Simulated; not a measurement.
# Cu3Pd (Pm-3m): convergence with wavefunction cutoff

Aim: find how far wavefunction cutoff must go before the results for Cu3Pd settle, at PBEsol. This setting moves, with any that are tied to it; all else stays.

Program: an electronic-structure code. These are calculated values, not measurements. Logs are shortened: lines on timing, memory, paths and dates and some standing lists are left out, and cuts for length are marked.

### Step 1. The structure

The structure is cubic, space group Pm-3m (No. 221). The conventional cell has a = 3.690 Å, b = 3.690 Å, c = 3.690 Å, α = 90.00°, β = 90.00°, γ = 90.00°. Pd (site symmetry m-3m) has 12 Cu at 2.61 Å as nearest neighbours. Cu (site symmetry 4/mmm) is surrounded by 4 Pd at 2.61 Å and 8 Cu at 2.61 Å.

### Step 2. With wavefunction cutoff 200 eV

File input.yaml:

```yaml
crystal:
  lattice:
    - [3.69, 0.0, 0.0]
    - [0.0, 3.69, 0.0]
    - [0.0, 0.0, 3.69]
  atoms:
    - { symbol: Pd, position: [0.0, 0.0, 0.0] }
    - { symbol: Cu, position: [0.5, 0.5, 0.0] }
    - { symbol: Cu, position: [0.5, 0.0, 0.5] }
    - { symbol: Cu, position: [0.0, 0.5, 0.5] }
hamiltonian:
  xc: pbesol
  pseudopotentials: { kind: paw }
kpoints:
  mp_grid: { grid: [6, 6, 6] }
scf:
  occupations: { method: fermi_dirac, width: 0.1 }
output:
  forces: true
  stress: true
  eigenvalues: true
basis:
  ecutwfc: "200 eV"
```

Potentials or basis: built-in PAW.

Command:

```bash
dft run input.yaml --threads 2 --pin off --max-ram 5632MiB --backend cpu --events-out ev --progress --plain --runs-dir out
```

Run time: 0.51 s. Hardware: 2 threads of Intel Xeon 6975P-C (Granite Rapids), shared host; peak memory 0.32 GiB.

Results:

* Free energy: -26615.8818 eV
* Pressure: -41.2 GPa
* Band gap on the k mesh: none (metal or under the smearing width)

### Step 3. With wavefunction cutoff 250 eV

input.yaml, as its differences from that of step 2:

```diff
@@ -22,2 +22,2 @@
 basis:
-  ecutwfc: "200 eV"
+  ecutwfc: "250 eV"
```

Potentials or basis: built-in PAW.

Command:

```bash
dft run input.yaml --threads 2 --pin off --max-ram 5632MiB --backend cpu --events-out ev --progress --plain --runs-dir out
```

It took 0.52 s on 2 threads of Intel Xeon 6975P-C (Granite Rapids), shared host; peak memory 0.33 GiB.

What came out:

* Free energy: -26663.8054 eV
* Pressure: 4.7 GPa
* Band gap on the k mesh: none (metal or under the smearing width)

### Step 4. With wavefunction cutoff 300 eV

input.yaml, as its differences from that of step 3:

```diff
@@ -22,2 +22,2 @@
 basis:
-  ecutwfc: "250 eV"
+  ecutwfc: "300 eV"
```

Command:

```bash
dft run input.yaml --threads 2 --pin off --max-ram 5632MiB --backend cpu --events-out ev --progress --plain --runs-dir out
```

Run time: 0.55 s. Hardware: 2 threads of Intel Xeon 6975P-C (Granite Rapids), shared host; peak memory 0.33 GiB.

What came out:

```
Free energy            : -26672.3392 eV
Pressure               : -3.7 GPa
Band gap on the k mesh : none (metal or under the smearing width)
```

### Step 5. With wavefunction cutoff 350 eV

input.yaml, as its differences from that of step 4:

```diff
@@ -22,2 +22,2 @@
 basis:
-  ecutwfc: "300 eV"
+  ecutwfc: "350 eV"
```

Command:

```bash
dft run input.yaml --threads 2 --pin off --max-ram 5632MiB --backend cpu --events-out ev --progress --plain --runs-dir out
```

Run time: 0.6 s. Hardware: 2 threads of Intel Xeon 6975P-C (Granite Rapids), shared host; peak memory 0.35 GiB.

Results:

| Item | Value |
| --- | --- |
| Free energy | -26673.3081 eV |
| Pressure | -4.8 GPa |
| Band gap on the k mesh | none (metal or under the smearing width) |

### Step 6. With wavefunction cutoff 400 eV

input.yaml, as its differences from that of step 5:

```diff
@@ -22,2 +22,2 @@
 basis:
-  ecutwfc: "350 eV"
+  ecutwfc: "400 eV"
```

Potentials or basis: built-in PAW.

Command:

```bash
dft run input.yaml --threads 2 --pin off --max-ram 5632MiB --backend cpu --events-out ev --progress --plain --runs-dir out
```

Run time: 0.81 s. Hardware: 2 threads of Intel Xeon 6975P-C (Granite Rapids), shared host; peak memory 0.36 GiB.

It converged, with:

```
Free energy            : -26673.3556 eV
Pressure               : -4.9 GPa
Band gap on the k mesh : none (metal or under the smearing width)
```

### Step 7. With wavefunction cutoff 450 eV

input.yaml, as its differences from that of step 6:

```diff
@@ -22,2 +22,2 @@
 basis:
-  ecutwfc: "400 eV"
+  ecutwfc: "450 eV"
```

Command:

```bash
dft run input.yaml --threads 2 --pin off --max-ram 5632MiB --backend cpu --events-out ev --progress --plain --runs-dir out
```

Wall time 0.91 s (2 threads of Intel Xeon 6975P-C (Granite Rapids), shared host); peak memory 0.38 GiB.

It converged, with:

```
Free energy            : -26673.3611 eV
Pressure               : -4.9 GPa
Band gap on the k mesh : none (metal or under the smearing width)
```

### Step 8. With wavefunction cutoff 500 eV

input.yaml, as its differences from that of step 7:

```diff
@@ -22,2 +22,2 @@
 basis:
-  ecutwfc: "450 eV"
+  ecutwfc: "500 eV"
```

Command:

```bash
dft run input.yaml --threads 2 --pin off --max-ram 5632MiB --backend cpu --events-out ev --progress --plain --runs-dir out
```

Run time: 1 s. Hardware: 2 threads of Intel Xeon 6975P-C (Granite Rapids), shared host; peak memory 0.4 GiB.

Results (log left out):

| Item | Value |
| --- | --- |
| Free energy | -26673.3657 eV |
| Pressure | -4.9 GPa |
| Band gap on the k mesh | none (metal or under the smearing width) |

### Step 9. With wavefunction cutoff 600 eV

input.yaml, as its differences from that of step 8:

```diff
@@ -22,2 +22,2 @@
 basis:
-  ecutwfc: "500 eV"
+  ecutwfc: "600 eV"
```

Potentials or basis: built-in PAW.

Command:

```bash
dft run input.yaml --threads 2 --pin off --max-ram 5632MiB --backend cpu --events-out ev --progress --plain --runs-dir out
```

It took 1.2 s on 2 threads of Intel Xeon 6975P-C (Granite Rapids), shared host; peak memory 0.41 GiB.

The run converged. Its results:

* Free energy: -26673.3675 eV
* Pressure: -4.9 GPa
* Band gap on the k mesh: none (metal or under the smearing width)

### Step 10. With wavefunction cutoff 800 eV

input.yaml, as its differences from that of step 9:

```diff
@@ -22,2 +22,2 @@
 basis:
-  ecutwfc: "600 eV"
+  ecutwfc: "800 eV"
```

Potentials or basis: built-in PAW.

Command:

```bash
dft run input.yaml --threads 2 --pin off --max-ram 5632MiB --backend cpu --events-out ev --progress --plain --runs-dir out
```

Standard output:

```text
Warning: RAYON_NUM_THREADS=2 ignored (pool sized by the plan → 2); use --threads N
Engine: dft, x86_64-unknown-linux-gnu
Pseudopotentials: kind: paw
Pseudopotential: Pd, paw, valence charge 18, recommended cutoff 420 eV (normal), Pd.paw
Pseudopotential: Cu, paw, valence charge 19, recommended cutoff 420 eV (normal), Cu.paw
Functional definition: PBEsol
  exchange = pbesol_x
  correlation = pbesol_c
Crystal: 4 atoms, lattice volume = 50.243 Å³
Basis set: ecut = 800 eV, 2553 PW (Γ), exchange–correlation on 72×72×72 points (8 copies of the dense FFT grid, shifted against one another)
Bands: 45, of which v1, the nominal top of the filled ones, is band 38 counted from 1 (37 counted from 0)
Symmetry: 48 space group operations
Space group: Pm-3m (ITA 221), of the structure as read, at distance tolerance 3.7e-5 Å
k-points: 20 of 216
Non-local potential: Pd, projectors of the file, l = 0: 2, l = 1: 2, l = 2: 2, l = 3: 1
Non-local potential: Cu, projectors of the file, l = 0: 3, l = 1: 2, l = 2: 3, l = 3: 1
PAW form: soft (Blöchl's): semilocal exchange-correlation on the pseudo side does not see the compensation charge
PAW frozen core: Pd, regenerated for the run's functional, and the local potential with it (the file was generated under x = pbe(κ = 0.804, μ = 0.2195149727645171), c = pbe(β = 0.06672455060314922))
PAW frozen core: Cu, regenerated for the run's functional, and the local potential with it (the file was generated under x = pbe(κ = 0.804, μ = 0.2195149727645171), c = pbe(β = 0.06672455060314922))
PAW one-centre angular grid: Pd, 590 points (default); XC on 64 Gauss nodes
PAW one-centre angular grid: Cu, 590 points (default); XC on 64 Gauss nodes
Initial density: superposition of atomic densities (neutral atoms: chi_scale 0, normalization atom), corrected by the library's trained network
Initial wavefunctions: pseudopotential atomic-orbital guess
Functional: x = pbesol(κ = 0.804, μ = 0.12345679012345678), c = pbesol(β = 0.046)
SCF iter   1: F=—  HF=-26673.393371 eV  |F-HF|=—  |Δ(HF+E_count)|=         —  Δρ=1.91e-2  dr2=1.00e-1  ethr=1.77e-3  ⟨swp⟩=6.3  Hψ=3349  notcnv=0  defer=6
preconditioner: auto → Kerker (q_TF=auto, 2.917 Å⁻¹)  [metal: Δε(μ)=0.119 eV  Ē_g=9.643 eV  σ=0.100 eV  W_gap=0.28  n_scr=18 (ndim 8)  ℏωp=34.4 eV  f_vac=0.000  D(μ)=1.37/eV (n_scr^D=6)]
SCF iter   2: F=—  HF=-26673.370108 eV  |F-HF|=—  |Δ(HF+E_count)|=   2.33e-2  Δρ=2.78e-3  dr2=3.08e-3  ethr=1.34e-4  ⟨swp⟩=2.0  Hψ=1606  notcnv=0  defer=30
SCF iter   3: F=—  HF=-26673.369030 eV  |F-HF|=—  |Δ(HF+E_count)|=   1.08e-3  Δρ=2.08e-3  dr2=1.58e-3  ethr=4.11e-6  ⟨swp⟩=2.4  Hψ=1417  notcnv=0  defer=30
SCF iter   4: F=—  HF=-26673.368547 eV  |F-HF|=—  |Δ(HF+E_count)|=   4.83e-4  Δρ=2.98e-4  dr2=4.62e-5  ethr=2.11e-6  ⟨swp⟩=2.5  Hψ=1237  notcnv=0  defer=30
SCF iter   5: F=—  HF=-26673.368577 eV  |F-HF|=—  |Δ(HF+E_count)|=   3.00e-5  Δρ=1.34e-4  dr2=7.51e-6  ethr=6.16e-8  ⟨swp⟩=2.0  Hψ=1286  notcnv=0  defer=30
SCF iter   6: F=—  HF=-26673.368578 eV  |F-HF|=—  |Δ(HF+E_count)|=   9.32e-7  Δρ=3.43e-5  dr2=5.66e-7  ethr=1.00e-8  ⟨swp⟩=2.6  Hψ=1567  notcnv=0  defer=30
SCF iter   7: F=—  HF=-26673.368578 eV  |F-HF|=—  |Δ(HF+E_count)|=   4.63e-8  Δρ=1.36e-5  dr2=1.37e-7  ethr=1.33e-10  ⟨swp⟩=7.9  Hψ=3508  notcnv=0
SCF iter   8: F=-26673.368578 eV  HF=-26673.368578 eV  |F-HF|=5.62e-9  |Δ(HF+E_count)|=   3.40e-8  Δρ=2.75e-6  dr2=6.00e-9  ethr=1.33e-10  ⟨swp⟩=5.0  Hψ=3079  notcnv=0
SCF 1 converged in 8 iterations: F = -26673.368578 eV  dr2 = 6.00e-9
SCF converged after 8 iterations
Free energy (F): -26673.368578 eV
Harris-Foulkes:  -26673.368578 eV  (|F-HF|=5.62e-9)
Internal energy: -26673.323190 eV  (E = F + TS)
E sigma→0 (E₀):  -26673.345884 eV
Entropy (-TS):   -0.045388 eV (-11.347 meV/atom)
Fermi energy:    17.268589 eV
--- Per-component energies (eV) ---
  E_band       = -1204.726759
  E_kinetic    = 1414.521815
  E_local      = -14028.331395  (includes V_loc(G=0)·N_el)
  E_nonlocal   = 1399.093929
  E_hartree    = 6126.911733
  E_xc         = -434.470331
  E_vxc        = -556.959301  (∫ρ·V_xc dr)
  E_paw        = -8568.566248  (= ΣΔE_a)
  E_vpaw       = -1686.877693  (= ΣTr[D̂ρ^β])
  E_aug_tail   = 0.000271  (compensation charges beyond the density's cutoff)
  E_ewald      = -12583.404094
  E_core_change = 0.921131  (= ΣΔE_core)
  E_smearing   = -0.045388  (= −TS)
  E_closure    = 0.000000  (closes the sum)
  Σ components = -26673.368578   (vs F -26673.368578, Δ=0.00e0)
--- Forces (eV/Å), atoms counted from 1 ---
  atom   1  Pd    -0.00000000     0.00000000     0.00000000
  atom   2  Cu     0.00000000    -0.00000000     0.00000000
  atom   3  Cu     0.00000000    -0.00000000    -0.00000000
  atom   4  Cu     0.00000000    -0.00000000    -0.00000000
  max |Σ_I F_I| component: 4.81e-28 eV/Å
--- Stress (GPa, compression-positive) ---
       -4.915427      -0.000000       0.000000
        0.000000      -4.915427       0.000000
       -0.000000       0.000000      -4.915427
  P = ⅓ Tr σ = -4.9154 GPa (-49.154 kbar)
--- Band table (eV; the first three rows and the last of 20) ---
  k-point 0: bands = ["-94.5342", "-94.5238", "-94.5238", "-66.8165", "-52.0981", "-52.0981", "-52.0981", "-52.0372", "-52.0372", "-52.0372", "-52.0293", "-52.0293", "-52.0293", "-32.5699", "-32.5699", "-32.5699", "8.6323", "12.1768", "12.1768", "12.9174", "12.9174", "12.9174", "13.0292", "14.6454", "14.6454", "14.6454", "15.5426", "15.5426", "16.0282", "16.1446", "16.1446", "16.1446", "16.4934", "16.4934", "16.9159", "16.9159", "16.9159", "19.3382", "19.3382", "19.3382", "25.5523", "25.5926", "25.5926", "29.3442", "29.3442"]
  k-point 1: bands = ["-94.5336", "-94.5245", "-94.5238", "-66.8164", "-52.0964", "-52.0964", "-52.0950", "-52.0378", "-52.0378", "-52.0373", "-52.0326", "-52.0304", "-52.0304", "-32.5719", "-32.5699", "-32.5699", "8.9680", "12.2956", "12.3335", "13.0139", "13.0322", "13.0322", "13.1275", "14.5352", "14.7326", "14.7326", "15.4492", "15.5745", "15.7734", "15.7734", "15.9364", "16.1448", "16.3095", "16.3975", "16.4564", "16.4564", "16.9096", "17.9255", "20.2869", "20.2869", "25.5290", "25.6166", "27.6086", "28.7226", "28.8090"]
  k-point 2: bands = ["-94.5320", "-94.5260", "-94.5238", "-66.8164", "-52.0927", "-52.0927", "-52.0875", "-52.0403", "-52.0397", "-52.0397", "-52.0375", "-52.0321", "-52.0321", "-32.5759", "-32.5700", "-32.5700", "9.9254", "12.2652", "12.7028", "13.2684", "13.3710", "13.3710", "13.4320", "14.2526", "14.8978", "14.8978", "14.9969", "14.9969", "15.2168", "15.6018", "15.6314", "15.7085", "15.9117", "15.9117", "16.1452", "16.2246", "16.2411", "16.8979", "22.1442", "22.1442", "25.3726", "25.7800", "26.7175", "26.7175", "27.8510"]
  k-point 19: bands = ["-94.5273", "-94.5273", "-94.5273", "-66.8159", "-52.1309", "-52.0660", "-52.0660", "-52.0660", "-52.0584", "-52.0584", "-52.0171", "-52.0171", "-52.0171", "-32.5754", "-32.5754", "-32.5754", "12.0258", "12.0258", "12.0258", "13.0406", "14.4302", "14.4302", "14.5961", "14.5961", "14.5961", "14.6884", "14.6884", "14.6884", "16.0248", "16.0248", "16.0248", "16.4378", "16.4378", "16.4378", "16.4465", "16.5782", "16.5782", "17.1158", "17.1158", "17.1158", "22.1775", "22.1775", "22.1775", "22.8527", "36.8080"]
```

Wall time 1.8 s (2 threads of Intel Xeon 6975P-C (Granite Rapids), shared host); peak memory 0.46 GiB.

What came out:

* Free energy: -26673.3686 eV
* Pressure: -4.9 GPa
* Band gap on the k mesh: none (metal or under the smearing width)

### Step 11. The series at a glance

| wavefunction cutoff | energy less the tightest run, at zero smearing (meV/atom) | pressure (GPa) | SCF cycles | CPU time (s) | peak memory (GiB) |
| --- | --- | --- | --- | --- | --- |
| 200 eV | 14369.55 | -41.16 | 9 | 0.88 | 0.32 |
| 250 eV | 2390.29 | 4.72 | 8 | 0.9 | 0.33 |
| 300 eV | 257.25 | -3.71 | 7 | 0.98 | 0.33 |
| 350 eV | 15.11 | -4.82 | 7 | 1.1 | 0.35 |
| 400 eV | 3.25 | -4.86 | 8 | 1.5 | 0.36 |
| 450 eV | 1.87 | -4.89 | 8 | 1.7 | 0.38 |
| 500 eV | 0.72 | -4.90 | 8 | 1.8 | 0.4 |
| 600 eV | 0.27 | -4.91 | 8 | 2.2 | 0.41 |
| 800 eV | 0.00 | -4.92 | 8 | 3.4 | 0.46 |

Against the tightest run, the energy stays within 1 meV/atom from 500 eV on; the pressure stays within 0.1 GPa from 350 eV on. The tightest run that finished is the yardstick and may itself not be fully converged.

Caveats: the PAW data sets come from PBE, with cores solved anew for the run's functional, which leaves a small shift of forces and pressure.
